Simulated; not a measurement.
**Ca3GeN: how well frozen cores do**

Aim: solve Ca3GeN at one geometry with LAPW, all electrons, PAW with frozen cores and datasets made for this crystal, and see where they agree.

Computed with an electronic-structure code (DFT PBE, scalar-relativistic, unless a step's input says otherwise).

## Step 1: Starting point

It takes space group Pm-3m (No. 221, cubic). The conventional cell has a = 4.757 Å, b = 4.757 Å, c = 4.757 Å, α = 90.00°, β = 90.00°, γ = 90.00°. Ca (site symmetry 4/mmm) has 2 N at 2.38 Å as nearest neighbours. Ge (site symmetry m-3m) has 12 Ca at 3.36 Å as nearest neighbours. N (site symmetry m-3m) is surrounded by 6 Ca at 2.38 Å.

As a file:

```
Ca Ge N
1.0
     4.75730    0.00000    0.00000
     0.00000    4.75730    0.00000
     0.00000    0.00000    4.75730
Ca Ge N
3 1 1
Direct
  0.00000 0.50000 0.50000
  0.50000 0.00000 0.50000
  0.50000 0.50000 0.00000
  0.00000 0.00000 0.00000
  0.50000 0.50000 0.50000
```

The cell is a deposited one (Crystallography Open Database entry 1527231); the temperature and pressure of the measurement aren't taken into account, and nothing was relaxed.

Atoms are numbered in the order of the input: Ca1, Ca2, Ca3, Ge4, N5.

## Step 2: LAPW, all electrons

Input file input.yaml:

```yaml
crystal:
  lattice:
    - [4.7573, 0.0, 0.0]
    - [0.0, 4.7573, 0.0]
    - [0.0, 0.0, 4.7573]
  atoms:
    - { symbol: Ca, position: [0.0, 0.5, 0.5] }
    - { symbol: Ca, position: [0.5, 0.0, 0.5] }
    - { symbol: Ca, position: [0.5, 0.5, 0.0] }
    - { symbol: Ge, position: [0.0, 0.0, 0.0] }
    - { symbol: "N", position: [0.5, 0.5, 0.5] }
kpoints:
  mp_grid: { grid: [5, 5, 5] }
  band_path:
    path:
      - [0.0, 0.0, 0.0]
      - [0.0, 0.5, 0.0]
      - [0.5, 0.5, 0.0]
      - [0.0, 0.0, 0.0]
      - [0.5, 0.5, 0.5]
      - [0.0, 0.5, 0.0]
      - [0.5, 0.5, 0.5]
      - [0.5, 0.5, 0.0]
    npoints: 8
scf:
  occupations: { method: fermi_dirac, width: 0.02 }
hamiltonian:
  xc: pbe
  pseudopotentials: { kind: all_electron, lapw: { basis_error: 0.001 } }
output:
  forces: true
  stress: true
  eigenvalues: true
  populations: true
  dos: { projected: true, de: 0.2, e_range: [-14, 8] }
```

What it wrote:

```text
Ca: projections on atomic orbitals take those of the free atom 1s2 2s2 2p6 3s2 3p6 4s2, of charge +0.00 (hamiltonian.pseudopotentials.projection_atoms)
Ge: projections on atomic orbitals take those of the free atom 1s2 2s2 2p6 3s2 3p6 3d10 4s2 4p2, of charge +0.00 (hamiltonian.pseudopotentials.projection_atoms)
N: projections on atomic orbitals take those of the free atom 1s2 2s2 2p3, of charge +0.00 (hamiltonian.pseudopotentials.projection_atoms)
LAPW: plane waves up to 8.001 Å⁻¹, error target 1.0e-3 eV per atom; small_component_spin mean_spin; N in spheres of 1.133 Å, 7 of its electrons in bands, Dirac shells []; Ca in spheres of 1.246 Å, 18 of its electrons in bands, Dirac shells []; Ge in spheres of 1.356 Å, 22 of its electrons in bands, Dirac shells []
Engine: dft
Pseudopotentials: kind: all_electron
Pseudopotential: Ca, LAPW, valence charge 18, Koelling and Harmon's equation, gaussian nucleus
Pseudopotential: Ge, LAPW, valence charge 22, Koelling and Harmon's equation, gaussian nucleus
Pseudopotential: N, LAPW, valence charge 7, Koelling and Harmon's equation, gaussian nucleus
Functional definition: PBE
  parameter kappa = 0.804
  parameter beta = 0.06672455060314922
  exchange = pbe_x(kappa = kappa, mu = beta*pi^2/3)
  correlation = pbe_c(beta = beta)
Crystal: 5 atoms, lattice volume = 107.667 Å³
Basis set: ecut = 243.87396692751778 eV, 925 PW (Γ), exchange–correlation at level 2
Bands: 50, of which v1, the nominal top of the filled ones, is band 42 counted from 1 (41 counted from 0)
Symmetry: 48 space group operations
Space group: Pm-3m (ITA 221), of the structure as read, at distance tolerance 4.8e-5 Å
k-points: 10 of 125
Non-local potential: Ca, projectors of the file, none
Non-local potential: Ge, projectors of the file, none
Non-local potential: N, projectors of the file, none
Initial density: superposition of atomic densities (chi_scale 0.1, normalization cell, long waves kept (reshape's long-wave potential 0.00 eV rms))
Initial wavefunctions: plane waves of lowest kinetic energy (no species holds an atomic orbital)
Functional: x = pbe(κ = 0.804, μ = 0.2195149727645171), c = pbe(β = 0.06672455060314922)
iter 1 solved again at ethr=1.27e-2 eV; its pass at ethr=1.00e-1 eV (dr2=1.06e1 eV) is discarded
SCF iter   1: F=—  HF=-114158.207131 eV  |F-HF|=—  |Δ(HF+E_count)|=         —  Δρ=6.58e-2  dr2=1.06e1  ethr=1.27e-2  ⟨swp⟩=2.0  Hψ=3029  notcnv=0
preconditioner: auto → Resta (q_TF=auto, 2.613 Å⁻¹)  ε∞=2.5  [insulator: Δε(μ)=0.057 eV  Ē_g=19.254 eV  σ=0.020 eV  W_gap=0.60  n_scr=26 (ndim 8)  ℏωp=23.5 eV  f_vac=0.000  D(μ)=4.38/eV (n_scr^D=32)  ε∞_Penn≈2.5]
SCF iter   2: F=—  HF=-114155.082592 eV  |F-HF|=—  |Δ(HF+E_count)|=    3.12e0  Δρ=3.90e-2  dr2=2.96e0  ethr=1.27e-2  ⟨swp⟩=3.0  Hψ=1566  notcnv=0
preconditioner: auto → Kerker (q_TF=auto, 2.613 Å⁻¹)  [metal: Δε(μ)=0.021 eV  Ē_g=6.431 eV  σ=0.020 eV  W_gap=0.24  n_scr=26 (ndim 8)  ℏωp=13.9 eV  f_vac=0.000  D(μ)=5.08/eV (n_scr^D=32)]
SCF iter   3: F=—  HF=-114154.033491 eV  |F-HF|=—  |Δ(HF+E_count)|=    1.05e0  Δρ=2.63e-2  dr2=2.05e0  ethr=3.56e-3  ⟨swp⟩=3.0  Hψ=1624  notcnv=0
SCF iter   4: F=—  HF=-114153.663823 eV  |F-HF|=—  |Δ(HF+E_count)|=   3.70e-1  Δρ=1.94e-2  dr2=9.04e-1  ethr=2.47e-3  ⟨swp⟩=3.0  Hψ=1666  notcnv=0
SCF iter   5: F=—  HF=-114153.633306 eV  |F-HF|=—  |Δ(HF+E_count)|=   3.05e-2  Δρ=1.52e-2  dr2=5.24e-1  ethr=1.09e-3  ⟨swp⟩=2.0  Hψ=1506  notcnv=0
iter 6 solved again at ethr=2.62e-5 eV; its pass at ethr=6.32e-4 eV (dr2=2.18e-2 eV) is discarded
SCF iter   6: F=—  HF=-114153.521068 eV  |F-HF|=—  |Δ(HF+E_count)|=         —  Δρ=3.74e-3  dr2=2.17e-2  ethr=2.62e-5  ⟨swp⟩=2.0  Hψ=2548  notcnv=0
the basis was enlarged: its passes take 287.5 KiB over the memory plan, 2 of 2 planned eigensolver slots
SCF iter   7: F=—  HF=-114153.510860 eV  |F-HF|=—  |Δ(HF+E_count)|=   1.02e-2  Δρ=1.65e-3  dr2=1.14e-2  ethr=2.62e-5  ⟨swp⟩=3.0  Hψ=1663  notcnv=0
SCF iter   8: F=—  HF=-114153.510004 eV  |F-HF|=—  |Δ(HF+E_count)|=   8.56e-4  Δρ=1.26e-3  dr2=6.25e-3  ethr=1.38e-5  ⟨swp⟩=2.0  Hψ=1552  notcnv=0
SCF iter   9: F=—  HF=-114153.508923 eV  |F-HF|=—  |Δ(HF+E_count)|=   1.08e-3  Δρ=3.45e-4  dr2=4.33e-4  ethr=7.53e-6  ⟨swp⟩=2.0  Hψ=1536  notcnv=0
SCF iter  10: F=—  HF=-114153.508842 eV  |F-HF|=—  |Δ(HF+E_count)|=   8.14e-5  Δρ=6.30e-5  dr2=9.83e-6  ethr=5.21e-7  ⟨swp⟩=2.2  Hψ=1556  notcnv=0
SCF iter  11: F=—  HF=-114153.508823 eV  |F-HF|=—  |Δ(HF+E_count)|=   1.89e-5  Δρ=3.13e-5  dr2=1.88e-6  ethr=1.18e-8  ⟨swp⟩=3.0  Hψ=1585  notcnv=0
SCF iter  12: F=—  HF=-114153.508823 eV  |F-HF|=—  |Δ(HF+E_count)|=   1.02e-7  Δρ=8.22e-6  dr2=1.04e-7  ethr=2.26e-9  ⟨swp⟩=3.0  Hψ=1583  notcnv=0
SCF iter  13: F=-114153.508823 eV  HF=-114153.508823 eV  |F-HF|=2.57e-8  |Δ(HF+E_count)|=   1.25e-8  Δρ=3.34e-6  dr2=2.23e-8  ethr=1.25e-10  ⟨swp⟩=2.2  Hψ=1558  notcnv=0
SCF 1 converged in 13 iterations: F = -114153.508823 eV  dr2 = 2.23e-8
NSCF: frozen V_eff on 57 k-points
SCF converged after 13 iterations
Free energy (F): -114153.508823 eV
Harris-Foulkes:  -114153.508823 eV  (|F-HF|=2.57e-8)
Internal energy: -114153.500892 eV  (E = F + TS)
E sigma→0 (E₀):  -114153.504858 eV
Entropy (-TS):   -0.007931 eV (-1.586 meV/atom)
Fermi energy:    8.325980 eV
--- Per-component energies (eV) ---
  E_band       = -10253.287363
  E_kinetic    = 115783.861609
  E_xc         = -5313.738925
  E_electrostatic = -224623.623576  (all electrons and nuclei)
  E_smearing   = -0.007931  (= −TS)
  E_closure    = 0.000000  (closes the sum)
  E_atoms      = -114131.224194  (free atoms, spherical and without spin; not in F)
  Σ components = -114153.508823   (vs F -114153.508823, Δ=0.00e0)
  Basis errors (estimates in eV, not in F): energy 6.1e-4 per atom: plane waves 5.5e-4 (3.1e-4 summed), levels above the bands 4.4e-113, relativity 1.0e-8, radial functions 6.2e-5, core shells 1.4e-11; eigenvalues (radial functions only) 1.7e-6; not estimated: angular momenta, meshes, grids; target (lapw.basis_error) 1.0e-3; muffin-tin radii N 1.133 Å, Ca 1.246 Å, Ge 1.356 Å
--- Forces (eV/Å), atoms counted from 1 ---
  atom   1  Ca    -0.00000000     0.00000000     0.00000000
  atom   2  Ca    -0.00000000    -0.00000000     0.00000000
  atom   3  Ca    -0.00000000    -0.00000000     0.00000000
  atom   4  Ge    -0.00000000     0.00000000     0.00000000
  atom   5  N      0.00000000    -0.00000000    -0.00000000
  max |Σ_I F_I| component: 4.70e-30 eV/Å
--- Stress (GPa, compression-positive) ---
        2.295659       0.000000       0.000000
        0.000000       2.295659       0.000000
        0.000000       0.000000       2.295659
  P = ⅓ Tr σ = 2.2957 GPa (22.957 kbar)
--- Band table (eV; the first three rows and the last of 10) ---
  k-point 0: bands = ["-398.1679", "-398.1679", "-398.1679", "-366.0685", "-318.5489", "-318.5489", "-318.5489", "-318.5489", "-318.5489", "-318.5489", "-318.4936", "-318.4936", "-318.4936", "-153.9534", "-101.0793", "-101.0793", "-101.0793", "-31.3944", "-31.2927", "-31.2927", "-14.8248", "-14.8248", "-14.8248", "-14.8217", "-14.8217", "-12.6430", "-12.6430", "-12.6430", "-12.4337", "-12.4337", "-12.4337", "-12.1526", "-12.1526", "-12.1526", "-3.7048", "0.9219", "7.6902", "7.6902", "7.6902", "9.4400", "9.4400", "9.4400", "9.5115", "9.5115", "10.5381", "10.5381", "10.5381", "10.9140", "13.4178", "13.4178"]
  k-point 1: bands = ["-398.1679", "-398.1679", "-398.1679", "-366.0685", "-318.5489", "-318.5489", "-318.5489", "-318.5489", "-318.5489", "-318.5489", "-318.4936", "-318.4936", "-318.4936", "-153.9534", "-101.0793", "-101.0793", "-101.0793", "-31.3858", "-31.3011", "-31.2926", "-14.8253", "-14.8253", "-14.8248", "-14.8220", "-14.8214", "-12.6197", "-12.6197", "-12.6178", "-12.4416", "-12.4416", "-12.4368", "-12.2096", "-12.1679", "-12.1679", "-3.5665", "1.0434", "7.0859", "7.6666", "7.6666", "7.9724", "8.8964", "8.8964", "9.8075", "10.3290", "10.6866", "11.3987", "11.3987", "12.1285", "13.1117", "13.6582"]
  k-point 2: bands = ["-398.1679", "-398.1679", "-398.1679", "-366.0685", "-318.5489", "-318.5489", "-318.5489", "-318.5489", "-318.5489", "-318.5489", "-318.4936", "-318.4936", "-318.4936", "-153.9534", "-101.0793", "-101.0793", "-101.0793", "-31.3659", "-31.3206", "-31.2924", "-14.8262", "-14.8262", "-14.8248", "-14.8225", "-14.8210", "-12.5689", "-12.5689", "-12.5523", "-12.4665", "-12.4665", "-12.4417", "-12.3257", "-12.1938", "-12.1938", "-3.3316", "1.2623", "6.3614", "6.8256", "7.6417", "7.6417", "8.4139", "8.4139", "10.4632", "11.0222", "11.2606", "12.4466", "12.5419", "12.7108", "12.7108", "13.7557"]
  k-point 9: bands = ["-398.1679", "-398.1679", "-398.1679", "-366.0685", "-318.5489", "-318.5489", "-318.5489", "-318.5489", "-318.5489", "-318.5489", "-318.4936", "-318.4936", "-318.4936", "-153.9534", "-101.0793", "-101.0793", "-101.0793", "-31.3320", "-31.3223", "-31.3223", "-14.8253", "-14.8252", "-14.8252", "-14.8208", "-14.8208", "-12.8294", "-12.6496", "-12.6452", "-12.6452", "-12.3189", "-12.3189", "-12.3118", "-12.0791", "-12.0791", "-2.6390", "1.5284", "6.0333", "6.1189", "6.1189", "7.6227", "7.6700", "7.6700", "11.3947", "11.3952", "11.3952", "12.3698", "12.3698", "12.6966", "12.7903", "13.8111"]
--- Löwdin populations: 5 sites ---
  site symbol       q [e]
     0     Ca     18.4854
     1     Ca     18.4854
     2     Ca     18.4854
     3     Ge     33.7531
     4      N      8.7678
  spilling = 0.010333 (of n_electrons = 99.000000)
```

It took 18 s on 2 threads, shared host.

Read from it: pressure 2.30 GPa; no gap.

At the corners of the path (eV, zero at the Fermi level):

| point | band 39 | band 40 | band 41 | band 42 | band 43 | band 44 | band 45 |
| --- | --- | --- | --- | --- | --- | --- | --- |
| Γ | -0.64 | 1.11 | 1.11 | 1.11 | 1.19 | 1.19 | 2.21 |
| X | -0.69 | -0.69 | 0.02 | 0.02 | 2.29 | 2.78 | 3.29 |
| M | -0.94 | -0.74 | -0.74 | -0.13 | 3.18 | 3.55 | 3.55 |
| Γ | -0.64 | 1.11 | 1.11 | 1.11 | 1.19 | 1.19 | 2.21 |
| R | -2.33 | -0.68 | -0.68 | -0.68 | 2.86 | 2.86 | 2.86 |
| X | -0.69 | -0.69 | 0.02 | 0.02 | 2.29 | 2.78 | 3.29 |
| R | -2.33 | -0.68 | -0.68 | -0.68 | 2.86 | 2.86 | 2.86 |
| M | -0.94 | -0.74 | -0.74 | -0.13 | 3.18 | 3.55 | 3.55 |

States per cell in windows of 1 eV (zero at the Fermi level; grid of 0.20 eV, so sharp peaks spill over the borders):

```csv
from,to,total,N 2p,Ge 4p,Ca 4s,Ge 4s
-10,-9,0.00,0.00,0.00,0.00,0.00
-9,-8,0.00,0.00,0.00,0.00,0.00
-8,-7,0.29,0.00,0.00,0.07,0.21
-7,-6,1.71,0.00,0.00,0.19,1.47
-6,-5,0.00,0.00,0.00,0.00,0.00
-5,-4,0.00,0.00,0.00,0.00,0.00
-4,-3,0.00,0.00,0.00,0.00,0.00
-3,-2,1.51,0.80,0.27,0.31,0.01
-2,-1,3.31,1.80,0.68,0.48,0.04
-1,0,5.88,2.18,2.77,0.18,0.03
0,1,1.29,0.16,0.91,0.02,0.00
1,2,0.16,0.00,0.00,0.07,0.00
2,3,1.89,0.02,0.03,0.29,0.02
3,4,6.59,0.17,0.19,1.04,0.09
4,5,4.16,0.07,0.09,0.45,0.08
```

## Step 3: PAW with frozen cores

input.yaml, as its differences from that of step 2:

```diff
@@ -28,3 +28,3 @@
   xc: pbe
-  pseudopotentials: { kind: all_electron, lapw: { basis_error: 0.001 } }
+  pseudopotentials: { kind: paw }
 output:
@@ -33,3 +33,5 @@
   eigenvalues: true
+  efg: { contact_densities: true }
   populations: true
+  bader: true
   dos: { projected: true, de: 0.2, e_range: [-14, 8] }
```

What it wrote, shortened:

```text
[...]
Pseudopotentials: kind: paw
Pseudopotential: Ca, paw, valence charge 10, recommended cutoff 420 eV (normal)
Pseudopotential: Ge, paw, valence charge 14, recommended cutoff 420 eV (normal)
Pseudopotential: N, paw, valence charge 5, recommended cutoff 420 eV (normal)
[... 1 set-up line as earlier in the session ...]
[...]
Crystal: 5 atoms, lattice volume = 107.667 Å³
Basis set: ecut = 420 eV, 2103 PW (Γ), exchange–correlation on 64×64×64 points (8 copies of the dense FFT grid, shifted against one another)
Bands: 30, of which v1, the nominal top of the filled ones, is band 25 counted from 1 (24 counted from 0)
[... 2 set-up lines as earlier in the session ...]
k-points: 10 of 125
[...]
SCF iter   1: F=—  HF=-10133.221633 eV  |F-HF|=—  |Δ(HF+E_count)|=         —  Δρ=1.50e-3  dr2=4.71e-3  ethr=1.77e-3  ⟨swp⟩=9.8  Hψ=1505  notcnv=0
[...]
            electrostatic potential = -2215.153141 V   contact ρ = 41255.589526 e/Å³
  atom   3  Ca V_zz =    -9.374680   η = 0.0000   by run symmetry: allowed
            electrostatic potential = -2215.153141 V   contact ρ = 41255.589526 e/Å³
[...]
            electrostatic potential = -4321.285237 V   contact ρ = 210259.282946 e/Å³
[...]
            electrostatic potential = -515.787080 V   contact ρ = 1415.975934 e/Å³
--- Band table (eV; the first three rows and the last of 10) ---
[...]
--- Löwdin populations: 5 sites ---
  site symbol       q [e]
     0     Ca      8.4782
     1     Ca      8.4782
     2     Ca      8.4782
     3     Ge     15.7460
     4      N      6.7711
  spilling = 0.021392 (of n_electrons = 49.000000)
--- Bader charges: 5 sites ---
  site symbol  charge [e]  shift [e]
     0     Ca      1.2970     0.0004
     1     Ca      1.2970     0.0004
     2     Ca      1.2970     0.0004
     3     Ge     -1.9653     0.0000
     4      N     -1.9258     0.0013
  estimated error of the sums over rays = 6.6e-4 e
```

It took 18 s on 2 threads, shared host.

In short: pressure 2.29 GPa; no gap; Vzz Ca1 -9.37 (η = 0.00), Ge4 0 (by symmetry or below 0.004), N5 0 (by symmetry or below 0.004) (10²¹ V/m²).

```csv
atom,Bader charge (e),basin volume (Å³)
Ca1,+1.30,14.59
Ge4,-1.97,45.35
N5,-1.93,18.54
```

## Step 4: Datasets made for this crystal

input.yaml, as its differences from that of step 3:

```diff
@@ -28,3 +28,3 @@
   xc: pbe
-  pseudopotentials: { kind: paw }
+  pseudopotentials: { kind: all_electron, datasets: crystal }
 output:
@@ -34,4 +34 @@
   efg: { contact_densities: true }
-  populations: true
-  bader: true
-  dos: { projected: true, de: 0.2, e_range: [-14, 8] }
```

What it wrote, shortened:

```text
[...]
[... 1 set-up line as earlier in the session ...]
Pseudopotential: Ca, paw, valence charge 10, recommended cutoff 260 eV (normal), Koelling and Harmon's equation, gaussian nucleus
Pseudopotential: Ge, paw, valence charge 14, recommended cutoff 260 eV (normal), Koelling and Harmon's equation, gaussian nucleus
Pseudopotential: N, paw, valence charge 5, recommended cutoff 260 eV (normal), Koelling and Harmon's equation, gaussian nucleus
[... 1 set-up line as earlier in the session ...]
[...]
Crystal: 5 atoms, lattice volume = 107.667 Å³
Basis set: ecut = 260 eV, 1021 PW (Γ), exchange–correlation on 54×54×54 points (8 copies of the dense FFT grid, shifted against one another)
Bands: 30, of which v1, the nominal top of the filled ones, is band 25 counted from 1 (24 counted from 0)
[... 2 set-up lines as earlier in the session ...]
k-points: 10 of 125
[...]
--- Stress (GPa, compression-positive) ---
        2.296319      -0.000000       0.000000
       -0.000000       2.296319       0.000000
        0.000000       0.000000       2.296319
  P = ⅓ Tr σ = 2.2963 GPa (22.963 kbar)
--- PAW observables at the nuclei: V_zz in 10²¹ V/m², potentials from the cell's mean, atoms counted from 1 ---
  atom   1  Ca V_zz =    -9.354006   η = 0.0000   by run symmetry: allowed
            electrostatic potential = -2215.163698 V   contact ρ = 41299.930609 e/Å³
  atom   2  Ca V_zz =    -9.354006   η = 0.0000   by run symmetry: allowed
            electrostatic potential = -2215.163698 V   contact ρ = 41299.930613 e/Å³
  atom   3  Ca V_zz =    -9.354006   η = -0.0000   by run symmetry: allowed
            electrostatic potential = -2215.163698 V   contact ρ = 41299.930609 e/Å³
[...]
            electrostatic potential = -4321.270441 V   contact ρ = 210329.337859 e/Å³
[...]
            electrostatic potential = -515.848173 V   contact ρ = 1416.231778 e/Å³
--- Band table (eV; the first three rows and the last of 10) ---
[... band rows left out ...]
[...]
```

Wall time 21 s (2 threads, shared host).

Read from it: pressure 2.30 GPa; no gap; Vzz Ca1 -9.35 (η = 0.00), Ge4 0 (by symmetry or below 0.004), N5 0 (by symmetry or below 0.004) (10²¹ V/m²).

```
atom  contact density (e/Å³)
 Ca1                41299.93
 Ge4                210329.3
  N5                1416.232
```

## Step 5: The methods compared

```
          method  pressure (GPa)  Vzz Ca1 (10²¹ V/m²)  SCF cycles, all passes
            LAPW            2.30                    –                      13
             PAW            2.29                -9.37                       7
crystal datasets            2.30                -9.35                      12
```

## Step 6: What came out

```
           quantity                                           value
           pressure  LAPW 2.30, PAW 2.29, crystal datasets 2.30 GPa
         gap (LAPW)                                            none
Bader charges (PAW)                Ca1 +1.30, Ge4 -1.97, N5 -1.93 e
```

In words: The pressure of 2.3 GPa pushes the cell to expand, with the atoms held in place. With 83 electrons in the bands of a cell, and no spin, a band must be partly filled: it is a metal at this level. Ge 4p carries the largest share, 84 %, of the projected states within 0.3 eV of the Fermi level. The projection holds only the free atom's occupied shells (Ca 4s, Ge 4s, Ge 4p, N 2p in this range). The field gradient at Ca1, the largest by crystal datasets, is -9.37 by PAW and -9.35 by crystal datasets (10²¹ V/m²), within 5 %. In pressure, PAW differs from LAPW by less than 0.01 GPa.
